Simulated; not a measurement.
**Run record: GaCuTe$_{2}$**

GaCuTe$_{2}$ is taken as an experimental structure (space group I-42d), 8 atoms in the cell. Sizeable forces remain on the atoms, so the positions aren't those of the computed minimum. Source: COD entry 1542204; the sample's temperature and pressure aren't taken into account, and it need not be the stable phase.

Theory: DFT, PBE+U, PAW, plane waves, scalar-relativistic.

Input file:

```yaml
crystal:
  lattice:
    - [-2.997, 2.997, 5.955]
    - [2.997, -2.997, 5.955]
    - [2.997, 2.997, -5.955]
  atoms:
    - { symbol: Cu, position: [0.0, 0.0, 0.0], spin: 1.0 }
    - { symbol: Cu, position: [0.75, 0.25, 0.5], spin: 1.0 }
    - { symbol: Te, position: [0.375, 0.375, 0.5] }
    - { symbol: Te, position: [0.625, 0.125, 0.0] }
    - { symbol: Te, position: [0.875, 0.875, 0.5] }
    - { symbol: Te, position: [0.125, 0.625, 0.0] }
    - { symbol: Ga, position: [0.5, 0.5, 0.0] }
    - { symbol: Ga, position: [0.25, 0.75, 0.5] }
  symmetry: { detect: false, time_reversal: true }
magnetization:
  spin_polarized: true
hamiltonian:
  xc: pbe
  pseudopotentials: { kind: paw }
  hubbard:
    sites:
      - { site: 0, l: d, u_eff: 3.2, starting_ns: [{ spin: up, occupation_matrix: s0up }, { spin: down, occupation_matrix: s0down }] }
      - { site: 1, l: d, u_eff: 3.2, starting_ns: [{ spin: up, occupation_matrix: s1up }, { spin: down, occupation_matrix: s1down }] }
    occupation_matrices:
      s0up:
        matrix:
          - [0.999999, 0.0, 0.0, 0.0, 0.0]
          - [0.0, 0.999999, 0.0, 0.0, 0.0]
          - [0.0, 0.0, 0.999999, 0.0, 0.0]
          - [0.0, 0.0, 0.0, 0.999999, 0.0]
          - [0.0, 0.0, 0.0, 0.0, 0.999999]
      s0down:
        matrix:
          - [0.999999, 0.0, 0.0, 0.0, 0.0]
          - [0.0, 0.999999, 0.0, 0.0, 0.0]
          - [0.0, 0.0, 0.999999, 0.0, 0.0]
          - [0.0, 0.0, 0.0, 0.999999, 0.0]
          - [0.0, 0.0, 0.0, 0.0, 0.999999]
      s1up:
        matrix:
          - [0.999999, 0.0, 0.0, 0.0, 0.0]
          - [0.0, 0.999999, 0.0, 0.0, 0.0]
          - [0.0, 0.0, 0.999999, 0.0, 0.0]
          - [0.0, 0.0, 0.0, 0.999999, 0.0]
          - [0.0, 0.0, 0.0, 0.0, 0.999999]
      s1down:
        matrix:
          - [0.999999, 0.0, 0.0, 0.0, 0.0]
          - [0.0, 0.999999, 0.0, 0.0, 0.0]
          - [0.0, 0.0, 0.999999, 0.0, 0.0]
          - [0.0, 0.0, 0.0, 0.999999, 0.0]
          - [0.0, 0.0, 0.0, 0.0, 0.999999]
basis:
  ecutwfc: 420
kpoints:
  mp_grid: { grid: [4, 4, 5] }
scf:
  occupations: { method: fermi_dirac, width: 0.05 }
  lower_state_search: "off"
  max_iter: 200
output:
  forces: true
  stress: true
```

What the program printed (shortened):

```
Cu: projections on atomic orbitals take those of the free atom [Ne] 3s2 3p6 3d10 4s1, of charge +0.00 (hamiltonian.pseudopotentials.projection_atoms); the dataset's partial waves leave at most 2.0e-6 of an orbital's norm unspanned inside its sphere
Te: projections on atomic orbitals take those of the free atom [Kr] 4d10 5s2 5p4, of charge +0.00 (hamiltonian.pseudopotentials.projection_atoms); the dataset's partial waves leave at most 7.8e-6 of an orbital's norm unspanned inside its sphere
Ga: projections on atomic orbitals take those of the free atom [Ar] 3d10 4s2 4p1, of charge +0.00 (hamiltonian.pseudopotentials.projection_atoms); the dataset's partial waves leave at most 1.1e-6 of an orbital's norm unspanned inside its sphere
Pseudopotentials: kind: paw
Pseudopotential: Cu, paw, valence charge 19, recommended cutoff 420 eV (normal), Cu.paw
Pseudopotential: Te, paw, valence charge 16, recommended cutoff 420 eV (normal), Te.paw
Pseudopotential: Ga, paw, valence charge 13, recommended cutoff 420 eV (normal), Ga.paw
Functional definition: PBE
Crystal: 8 atoms, lattice volume = 213.951 Å³
Basis set: ecut = 420 eV, 4171 PW (Γ), exchange–correlation on 100×100×100 points (8 copies of the dense FFT grid, shifted against one another)
Bands: 78, of which v1, the nominal top of the filled ones, is band 64 counted from 1 (63 counted from 0)
Symmetry: 1 space group operations
k-points: 42 of 80 (time reversal used)
Non-local potential: Cu, projectors of the file, l = 0: 3, l = 1: 2, l = 2: 3, l = 3: 1
Non-local potential: Te, projectors of the file, l = 0: 2, l = 1: 2, l = 2: 2, l = 3: 2
Non-local potential: Ga, projectors of the file, l = 0: 2, l = 1: 2, l = 2: 3, l = 3: 1
Initial density: superposition of atomic densities (chi_scale 0.1, normalization cell)
Starting moments: Σ|m| = 2 μB on 2 of 8 sites
Initial wavefunctions: pseudopotential atomic-orbital guess
Functional: x = pbe(κ = 0.804, μ = 0.2195149727645171), c = pbe(β = 0.06672455060314922)
SCF iter   1: F=—  HF=-48738.122545 eV  |F-HF|=—  |Δ(HF+E_count)|=         —  Δρ=6.63e-2 (↑6.63e-2 ↓2.11e-2)  dr2=4.47e0  dr2_m=3.30e0  M=0.001 μB ∫|m|=0.455 μB  β_m=0.30  ethr=3.10e-3  ⟨swp⟩=6.2  Hψ=24522  notcnv=0  defer=67
preconditioner: auto → Resta (q_TF=auto, 2.504 Å⁻¹)  ε∞=4.5  [insulator: Δε(μ)=0.363 eV  Ē_g=11.490 eV  σ=0.050 eV  W_gap=0.95  n_scr=60 (ndim 8)  ℏωp=21.5 eV  f_vac=0.044  D(μ)=0.02/eV (n_scr^D=0)  ε∞_Penn≈4.5]
spin=Collinear: Resta preconditioning applied to the charge; magnetization (m = ρ↑ − ρ↓) channel mixes plain (no charge-response kernel on spin).
SCF iter   2: F=—  HF=-48737.757814 eV  |F-HF|=—  |Δ(HF+E_count)|=   3.65e-1  Δρ=3.50e-2 (↑3.11e-2 ↓3.50e-2)  dr2=6.60e-1  dr2_m=1.97e0  M=0.000 μB ∫|m|=0.251 μB  β_m=0.30  ethr=3.10e-3  ⟨swp⟩=2.0  Hψ=9787  notcnv=0  defer=522
SCF iter   3: F=—  HF=-48737.750836 eV  |F-HF|=—  |Δ(HF+E_count)|=   6.98e-3  Δρ=2.74e-2 (↑2.74e-2 ↓2.08e-2)  dr2=4.48e-1  dr2_m=1.04e0  M=0.000 μB ∫|m|=0.204 μB  β_m=0.30  ethr=5.16e-4  ⟨swp⟩=2.0  Hψ=9511  notcnv=0  defer=540
SCF iter   4: F=—  HF=-48737.739960 eV  |F-HF|=—  |Δ(HF+E_count)|=   1.09e-2  Δρ=1.81e-2 (↑1.59e-2 ↓1.81e-2)  dr2=2.57e-2  dr2_m=5.64e-1  M=0.000 μB ∫|m|=0.147 μB  β_m=0.30  ethr=3.50e-4  ⟨swp⟩=2.2  Hψ=8647  notcnv=0  defer=540
SCF iter   5: F=—  HF=-48737.777165 eV  |F-HF|=—  |Δ(HF+E_count)|=   3.72e-2  Δρ=1.43e-2 (↑1.07e-2 ↓1.43e-2)  dr2=2.52e-2  dr2_m=3.05e-1  M=0.000 μB ∫|m|=0.110 μB  β_m=0.30  ethr=2.01e-5  ⟨swp⟩=2.0  Hψ=11092  notcnv=0  defer=538
SCF iter   6: F=—  HF=-48737.793765 eV  |F-HF|=—  |Δ(HF+E_count)|=   1.66e-2  Δρ=9.54e-3 (↑8.73e-3 ↓9.54e-3)  dr2=2.87e-3  dr2_m=1.63e-1  M=0.000 μB ∫|m|=0.084 μB  β_m=0.30  ethr=1.97e-5  ⟨swp⟩=1.5  Hψ=6989  notcnv=0  defer=538
SCF iter   7: F=—  HF=-48737.802810 eV  |F-HF|=—  |Δ(HF+E_count)|=   9.05e-3  Δρ=7.09e-3 (↑7.09e-3 ↓6.34e-3)  dr2=8.69e-4  dr2_m=8.83e-2  M=0.000 μB ∫|m|=0.065 μB  β_m=0.30  ethr=2.24e-6  ⟨swp⟩=2.0  Hψ=9550  notcnv=0  defer=538
SCF iter   8: F=—  HF=-48737.808576 eV  |F-HF|=—  |Δ(HF+E_count)|=   5.77e-3  Δρ=5.20e-3 (↑5.20e-3 ↓4.69e-3)  dr2=4.23e-4  dr2_m=4.79e-2  M=0.000 μB ∫|m|=0.050 μB  β_m=0.30  ethr=6.79e-7  ⟨swp⟩=2.0  Hψ=9782  notcnv=0  defer=538
Mixer restart at iter 8: flushing history
spin-set hold released at iteration 8 (site moments contracting): the magnetisation degrees of freedom join the quasi-Newton model from the next iteration; the mixer history was flushed
SCF iter   9: F=—  HF=-48737.811204 eV  |F-HF|=—  |Δ(HF+E_count)|=   2.63e-3  Δρ=3.80e-3 (↑3.80e-3 ↓3.50e-3)  dr2=1.68e-4  dr2_m=2.61e-2  M=0.000 μB ∫|m|=0.039 μB  β_m=0.65  ethr=3.31e-7  ⟨swp⟩=2.0  Hψ=7551  notcnv=0  defer=538
SCF iter  10: F=—  HF=-48737.814455 eV  |F-HF|=—  |Δ(HF+E_count)|=   3.25e-3  Δρ=2.14e-4 (↑2.14e-4 ↓1.52e-4)  dr2=1.71e-4  dr2_m=5.69e-6  M=-0.000 μB ∫|m|=0.005 μB  β_m=0.55  ethr=1.31e-7  ⟨swp⟩=3.0  Hψ=12081  notcnv=0  defer=538
SCF iter  11: F=—  HF=-48737.814424 eV  |F-HF|=—  |Δ(HF+E_count)|=   3.09e-5  Δρ=1.75e-4 (↑1.48e-4 ↓1.75e-4)  dr2=1.31e-4  dr2_m=2.37e-6  M=-0.000 μB ∫|m|=0.004 μB  β_m=0.46  ethr=1.31e-7  ⟨swp⟩=2.0  Hψ=11390  notcnv=0  defer=538
SCF iter  12: F=—  HF=-48737.814403 eV  |F-HF|=—  |Δ(HF+E_count)|=   2.08e-5  Δρ=7.46e-5 (↑5.28e-5 ↓7.46e-5)  dr2=1.98e-5  dr2_m=1.19e-6  M=-0.000 μB ∫|m|=0.003 μB  β_m=0.68  ethr=1.02e-7  ⟨swp⟩=2.0  Hψ=7472  notcnv=0  defer=538
SCF iter  13: F=—  HF=-48737.814391 eV  |F-HF|=—  |Δ(HF+E_count)|=   1.23e-5  Δρ=3.64e-5 (↑2.49e-5 ↓3.64e-5)  dr2=4.75e-6  dr2_m=1.75e-7  M=-0.000 μB ∫|m|=0.001 μB  β_m=0.59  ethr=1.55e-8  ⟨swp⟩=2.0  Hψ=9052  notcnv=0  defer=538
iter 14 did not close the SCF: its close was put off for a magnetic moment that had not settled (scf_convergence_deferred on its scf_iter line)
SCF iter  14: F=-48737.814390 eV  HF=-48737.814390 eV  |F-HF|=7.84e-8  |Δ(HF+E_count)|=   1.02e-6  Δρ=3.85e-6 (↑2.35e-6 ↓3.85e-6)  dr2=6.72e-8  dr2_m=9.41e-9  M=0.000 μB ∫|m|=0.000 μB  β_m=0.72  ethr=7.81e-11  ⟨swp⟩=3.1  Hψ=24317  notcnv=0
iter 15 did not close the SCF: its close was put off for a magnetic moment that had not settled (scf_convergence_deferred on its scf_iter line)
SCF iter  15: F=-48737.814390 eV  HF=-48737.814390 eV  |F-HF|=2.89e-8  |Δ(HF+E_count)|=   9.92e-8  Δρ=2.48e-6 (↑2.48e-6 ↓1.75e-6)  dr2=2.65e-8  dr2_m=2.20e-9  M=0.000 μB ∫|m|=0.000 μB  β_m=0.86  ethr=5.25e-11  ⟨swp⟩=2.0  Hψ=21595  notcnv=0
SCF iter  16: F=-48737.814390 eV  HF=-48737.814390 eV  |F-HF|=5.38e-9  |Δ(HF+E_count)|=   4.22e-8  Δρ=1.13e-6 (↑1.11e-6 ↓1.13e-6)  dr2=7.89e-9  dr2_m=4.24e-11  M=0.000 μB ∫|m|=0.000 μB  ethr=2.07e-11  ⟨swp⟩=1.9  Hψ=18741  notcnv=0
WARN: the starting moments were not kept: the SCF closed with an absolute magnetisation of 2.0e-5 μB, where they sum to 2 μB in size (2 sites). That is at most 0.1 of that sum. Measured as dr2_m measures the in/out step, that magnetisation stands 1.9e-11 eV from none, at or under the dr2_threshold of 1.0e-7 eV: it is no larger than a step whose dr2_m would equal this threshold. The system may hold no moment; this SCF shows only that its start led to no more than that. [...]
SCF 1 converged in 16 iterations: F = -48737.814390 eV  dr2 = 7.89e-9
  greatest PAW one-centre occupation: 1.000 electrons in one spin orbital (limit 2), on the Cu atom at site 0 (counted from 0), in its partial waves of l = 0
SCF converged after 16 iterations
Magnetization: 0.0000 μB (64.0000 up, 64.0000 down)
Absolute magnetization: 0.0000 μB (∫|ρ↑−ρ↓|, with the PAW one-centre terms)
Spin contamination: 0.0000 ħ² per cell (⟨S²⟩ above its minimum at these occupations)
Per-site moments (μB) at R_I (Å): [(-1.2405e-7, 1.0683), (-1.3914e-7, 1.0683), (8.7277e-7, 1.0683), (8.7359e-7, 1.0683), (8.7378e-7, 1.0683), (8.7229e-7, 1.0683), (-5.7954e-7, 1.0683), (-5.7881e-7, 1.0683)]
Free energy (F): -48737.814390 eV
Harris-Foulkes:  -48737.814390 eV  (|F-HF|=5.38e-9)
Internal energy: -48737.814380 eV  (E = F + TS)
E sigma→0 (E₀):  -48737.814385 eV
Entropy (-TS):   -0.000010 eV (-0.001 meV/atom)
Fermi energy:    8.977607 eV
--- Per-component energies (eV) ---
  E_band       = -2187.369361
  E_kinetic    = 1558.238048
  E_local      = -21000.434383  (includes V_loc(G=0)·N_el)
  E_nonlocal   = 410.930076
  E_hartree    = 10460.232409
  E_xc         = -812.527301
  E_vxc        = -761.211640  (∫ρ·V_xc dr)
  E_hubbard    = 0.362278  (on-site DFT+U / exact-exchange correction)
  E_vhub       = -30.908803  (the Hubbard potential's part of the band-sum identity)
  E_paw        = -25974.002330  (= ΣΔE_a)
  E_vpaw       = -3284.441502  (= ΣTr[D̂ρ^β])
  E_aug_tail   = -0.000294  (compensation charges beyond the density's cutoff)
  E_ewald      = -13380.612883
  E_smearing   = -0.000010  (= −TS)
  E_closure    = -0.000000  (closes the sum)
  Σ components = -48737.814390   (vs F -48737.814390, Δ=0.00e0)
--- Specified on-site occupations, and those of the state reported ---
  electrons in the specified blocks: 20.0000 specified, 19.7709 found
  site 0 (l=d) ↓: largest change of an orbital's occupation 0.0141; electrons 5.0000 specified, 4.9427 found; spectral distance 0.0261
  site 0 (l=d) ↑: largest change of an orbital's occupation 0.0141; electrons 5.0000 specified, 4.9427 found; spectral distance 0.0261
  site 1 (l=d) ↓: largest change of an orbital's occupation 0.0141; electrons 5.0000 specified, 4.9427 found; spectral distance 0.0261
  site 1 (l=d) ↑: largest change of an orbital's occupation 0.0141; electrons 5.0000 specified, 4.9427 found; spectral distance 0.0261
--- Forces (eV/Å), atoms counted from 1 ---
  atom   1  Cu     0.00036719     0.00027632    -0.00093240
  atom   2  Cu     0.00027632     0.00036719    -0.00093239
  atom   3  Te    -0.59024725     0.00060191     0.00095281
  atom   4  Te    -0.00089880     0.58940644     0.00099082
  atom   5  Te     0.58940642    -0.00088006     0.00097041
  atom   6  Te     0.00062066    -0.59024728     0.00097324
  atom   7  Ga     0.00023842     0.00023708    -0.00101123
  atom   8  Ga     0.00023708     0.00023842    -0.00101123
  max |Σ_I F_I| component: 4.02e-8 eV/Å
--- Stress (GPa, compression-positive) ---
        3.593908      -0.011260      -0.004086
       -0.011260       3.593908      -0.004086
       -0.004086      -0.004086       3.372332
  P = ⅓ Tr σ = 3.5200 GPa (35.200 kbar)
```

The mesh has less symmetry than the lattice, which lowers the symmetry of the run. The program warns that the starting moments weren't kept.

The run took 88 s on 2 threads of AMD EPYC 7R13 Processor, on a shared host, peak memory 1.5 GiB.
